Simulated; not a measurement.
# MoPt2: changing the pressure

The cell as given:

It takes space group Immm (No. 71, orthorhombic). Conventional cell: a = 2.748 Å, b = 3.915 Å, c = 8.238 Å, α = 90.00°, β = 90.00°, γ = 90.00°. Pt (site symmetry mm2) is surrounded by 3 Pt at 2.42 to 2.75 Å and 4 Mo at 2.68 Å. Mo (site symmetry mmm) is surrounded by 10 Pt at 2.68 to 2.91 Å and 2 Mo at 2.75 Å.

Kept alike: task relaxation of cell and atoms; functional PBEsol; k mesh 12 × 12 × 12; occupations fermi-dirac, width 0.05 eV; no spin polarisation. Program: an electronic-structure code, all-electron LAPW, scalar-relativistic. The mesh is that of the run's cell of 3 atoms. No spin-orbit coupling.

```csv
"pressure, P (GPa)",volume (Å³/atom)
0,14.871
5,14.638
10,14.425
20,14.047
```

The relaxations keep at least the cell's symmetry (Immm). For a metal such a mesh leaves the last digits unconverged. The runs follow the start's structure, whether or not it is the stable one at these pressures. P is the pressure aimed at, which the runs meet within some hundredths to tenths of a GPa.

The volume falls from 14.871 to 14.047 Å³/atom between 0 and 20 GPa. The volume falls ever more slowly, since the solid stiffens under load. At the pressures aimed at, which the runs meet within some tenths of a GPa, the step from 0 to 5 GPa gives a mean bulk modulus near 317 GPa, the last step 377 GPa.

Cost: 4 timed runs behind this (PBEsol cell relaxation; inputs of 3 atoms) took 13 min of wall time each, on 2 threads of Arm Neoverse V2. Launch command: `dft run input.yaml --threads 2 --pin off --max-ram 8192MiB --backend cpu --events-out ev --progress --plain --runs-dir out`. The hosts were shared with other jobs. The program was a development build.
